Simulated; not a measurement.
Crystal: FeO.

```
Fe O
1.0
     3.04589    0.00000    0.00000
     0.00000    3.04589    0.00000
     0.00000    0.00000    5.46421
Fe O
2 2
Direct
  0.50000 0.00000 0.50000
  0.00000 0.50000 0.00000
  0.50000 0.50000 0.25000
  0.50000 0.50000 0.75000
```

The cell comes from a database or a generator and needn't be the stable form of this composition.

Base run:

* Program: an electronic-structure code
* Functional: PBEsol
* Potentials or basis: built-in PAW
* Cutoff: 420 eV (not typed: the program's choice for these potentials)
* k mesh: 9 × 9 × 5
* Occupations: fermi-dirac, width 0.05 eV
* Spin: no spin polarisation

Its results: band gap on the k mesh none (metal or under the smearing width); pressure -37.5 GPa.

Question: The run is repeated on the same cell with these changes: spin from no spin polarisation to collinear spin, ferrimagnetic start. What comes out?

Answer: Band gap on the k mesh none (metal or under the smearing width); pressure -18.4 GPa; net moment 0.00 μB per cell; site moments Fe +3.13, -3.13; O -0.00 μB.

Caveats: semilocal functionals often make such compounds metallic where correlation or magnetic order opens a gap, which also shifts bond lengths; the PAW data sets come from PBE, with cores solved anew for the run's functional, which leaves a small shift of forces and pressure; the pressure on the cell as given is tens of GPa (some runs).

Time and hardware: of two timed runs behind this (PBEsol single point; inputs of 4 atoms), the shorter needed 0.84 s of wall time and the longer 3.5 s, on 2 threads of AMD EPYC 9R45 (Zen 5). Launch command: `dft run input.yaml --threads 2 --pin off --max-ram 5632MiB --backend cpu --events-out ev --progress --plain --runs-dir out`. The hosts were shared, so the times are rough. The program was a development build.
